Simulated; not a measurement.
A single layer of Te₂W after relaxation:

```
CELL_PARAMETERS angstrom
3.45241 0.00000 0.00000
0.00000 6.26419 0.00000
0.00000 0.00000 34.38516
ATOMIC_POSITIONS crystal
Te 0.50000 0.20231 0.43895
Te 0.00000 0.71039 0.45679
W 0.00000 0.10301 0.49700
W 0.50000 0.45971 0.50296
Te 0.50000 0.85232 0.54317
Te 0.00000 0.36040 0.56101
```

Level of theory: DFT PBE+D3(BJ), scalar-relativistic, plane waves, PAW. Cutoff 420 eV; k points 10×6×1 on the computed 6-atom cell (Γ-centred); Gaussian smearing, width 0.10 eV; no spin polarisation. No periodic images along c.

```
Band gap on the sampled k points : none (metal)
Work function                    : 4.35 eV
Bader charges (e)                : Te1 -0.28, Te2 -0.32, W3 0.60, W4 0.60, Te5 -0.32, Te6 -0.28
```

Spin-orbit coupling is left out, which matters for the bands of heavy elements.

Cost: 1 run of about 4 core-minutes, on Intel Xeon 6975P-C (Granite Rapids) (shared hosts).